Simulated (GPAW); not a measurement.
A run of GPAW 26.7.0 is set up as follows.

The input run.py:

```python
from ase import Atoms
from ase.calculators.mixing import SumCalculator
from ase.filters import FrechetCellFilter
from ase.io import write
from ase.optimize import BFGS
from dftd3.ase import DFTD3
from gpaw import GPAW, PW, setup_paths

setup_paths.insert(0, '.')

atoms = Atoms(['Pb', 'Pb'],
              cell=[[0.0, 3.4390000555, 3.4390000555],
                    [3.4390000555, 0.0, 3.4390000555],
                    [3.4390000555, 3.4390000555, 0.0]],
              scaled_positions=[[0.25, 0.25, 0.25],
                                [0.0, 0.0, 0.0]],
              pbc=True)

calc = GPAW(mode=PW(600),
            xc='PBEsol',
            kpts={'size': (7, 7, 7), 'gamma': True},
            occupations={'name': 'fermi-dirac', 'width': 0.05},
            nbands=24,
            convergence={'density': 1e-05, 'forces': 0.0001},
            maxiter=150,
            txt='gpaw.txt')
atoms.calc = SumCalculator([calc, DFTD3(method='pbesol', damping='d3zero')])
opt = BFGS(FrechetCellFilter(atoms), trajectory='relax.traj', logfile='-')
done = opt.run(fmax=0.02, steps=60)
calc.write('gs.gpw')
write('result.traj', atoms)
print('Converged:', done)
print('Cell:', atoms.cell.cellpar().round(4))
print('Volume:', round(atoms.get_volume(), 4))
print(atoms.get_scaled_positions().round(5))
```

Potentials or basis: PAW data sets generated in the run's folder for this functional, pw.

Command:

```bash
$ gpaw-setup -f PBEsol Pb
$ OMP_NUM_THREADS=1 python run.py
```

Q: What does it give for the band gap on the k mesh?

A: None (metal or under the smearing width).

Q: What does it give for the relaxed cell?

A: a = 4.830 Å, b = 4.830 Å, c = 4.830 Å, α = 60.00°, β = 60.00°, γ = 60.00°.

Q: Estimate the space group after relaxing (to 0.05 Å).

A: Fd-3m (No. 227).

Q: What does it give for the relaxed volume?

A: 39.83 Å³/atom.

Final structure:
```cif
data_structure
_symmetry_space_group_name_H-M 'P 1'
_symmetry_Int_Tables_number 1
_cell_length_a 4.8297
_cell_length_b 4.8297
_cell_length_c 4.8297
_cell_angle_alpha 60.000
_cell_angle_beta 60.000
_cell_angle_gamma 60.000
_cell_volume 79.66
loop_
_atom_site_label
_atom_site_type_symbol
_atom_site_fract_x
_atom_site_fract_y
_atom_site_fract_z
_atom_site_occupancy
Pb1 Pb 0.25000 0.25000 0.25000 1
Pb2 Pb 0.00000 0.00000 0.00000 1
```

Caveat: the real-space grid changes only in steps as the cell moves; pairwise dispersion overbinds metals, which lowers pressure and volume. Spin-orbit coupling is left out, which matters for the levels of Pb.

Cost: the PBEsol+D3 cell relaxation behind this (2 atoms in its input) took 60 s of wall time on one thread of Arm Neoverse V2. The host was shared, so the time is rough.
